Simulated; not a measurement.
A first try at a charge-density difference against the sublattices of As2Ru, space group Pnnm, using the program, Python API.

The script, `drho.py`:
```python
# -*- coding: utf-8 -*-
"""Density of As2Ru less that of its sublattices."""

import dft as az
import numpy as np

VECTORS = np.array([
    [5.4279, 0.0, 0.0],
    [0.0, 6.1834, 0.0],
    [0.0, 0.0, 2.9685],
])
SITES = [
    ("As", (0.17, 0.3666, 0.0)),
    ("As", (0.83, 0.6334, 0.0)),
    ("As", (0.67, 0.1334, 0.5)),
    ("As", (0.33, 0.8666, 0.5)),
    ("Ru", (0.0, 0.0, 0.0)),
    ("Ru", (0.5, 0.5, 0.5)),
]


def crystal_on(cell):
    crystal = az.Crystal(lattice=az.Lattice.of(cell))
    for symbol, position in SITES:
        crystal = crystal.atom(symbol, position)
    return crystal

# one cutoff and one grid for all runs, so that the fields can be subtracted
def solve(crystal):
    return (
        crystal
        .functional("LDA")
        .occupations("cold", width=0.15)
        .basis(460, grid_basis="typed")
        .kpoints(4, 4, 8)
        .density()
        .run(threads=1)
    )


whole = solve(crystal_on(VECTORS))
difference = whole.density().channels[0].density_e_per_ang3.copy()
binding = whole.report["free_energy_ev"]
for element in ["As", "Ru"]:
    part = az.Crystal(lattice=az.Lattice.of(VECTORS))
    for symbol, position in SITES:
        if symbol == element:
            part = part.atom(symbol, position)
    alone = solve(part)
    difference -= alone.density().channels[0].density_e_per_ang3
    binding -= alone.report["free_energy_ev"]
    print(f"{element} sublattice: {alone.report['n_electrons']:g} electrons, {alone.report['n_iterations']} iterations")

voxel = abs(np.linalg.det(VECTORS)) / difference.size
print(f"energy of the crystal less its unpolarised sublattices: {binding / len(SITES):.4f} eV/atom")
print(f"net charge of the difference {difference.sum() * voxel:.5f} e, charge rearranged {0.5 * np.abs(difference).sum() * voxel:.3f} e")
print(f"extremes {difference.min():.4f} and {difference.max():.4f} e/A^3")
for (symbol, position) in SITES:
    index = tuple(int(round(p * n)) % n for p, n in zip(position, difference.shape))
    print(f"  change of the pseudo-density at the grid point nearest {symbol}: {difference[index]:+.4f} e/A^3")
profile = difference.mean(axis=(0, 1))
print("planar mean along the third vector:", np.round(profile[:: max(len(profile) // 12, 1)], 4))
```

```console
$ python drho.py
Traceback (most recent call last):
  File "drho.py", line 41, in <module>
    whole = solve(crystal_on(VECTORS))
  File "drho.py", line 32, in solve
    .functional("LDA")
     ^^^^^^^^^^
AttributeError: 'Crystal' object has no attribute 'functional'
```

What is wrong, and how is it mended?

The fault: settings are called on the crystal, without .calculation(). Mended:

```diff
--- before
+++ after
@@ -30,3 +30,3 @@
     return (
-        crystal
+        crystal.calculation()
         .functional("LDA")
```

The mended script runs so:

```console
$ python drho.py
As sublattice: 60 electrons, 7 iterations
Ru sublattice: 32 electrons, 10 iterations
energy of the crystal less its unpolarised sublattices: -3.0875 eV/atom
net charge of the difference 0.00000 e, charge rearranged 1.652 e
extremes -0.6064 and 0.3320 e/A^3
  change of the pseudo-density at the grid point nearest As: +0.0922 e/A^3
  change of the pseudo-density at the grid point nearest As: +0.0922 e/A^3
  change of the pseudo-density at the grid point nearest As: +0.0957 e/A^3
  change of the pseudo-density at the grid point nearest As: +0.0957 e/A^3
  change of the pseudo-density at the grid point nearest Ru: -0.0664 e/A^3
  change of the pseudo-density at the grid point nearest Ru: -0.0671 e/A^3
planar mean along the third vector: [-0.0151 -0.0009  0.0059  0.005   0.0059 -0.0009 -0.0151 -0.0009  0.0059
  0.005   0.0059 -0.0009]
```

Reading the output:
- No spin polarisation was allowed.
- Grid values close to the nuclei reflect the PAW or pseudopotential construction, not the all-electron fields.
- The starting cell is as deposited in a crystallographic database; the results hold for this polymorph, which needn't be the stable one.
- Charge moved counts every rearrangement, bonding and polarisation too, and is no transfer between atoms; the bare sublattices are artificial references. Values near the nuclei depend on the potentials.
- Timing: 34 s on 1 thread of Arm Neoverse V1 (shared host), peak memory 0.54 GiB.
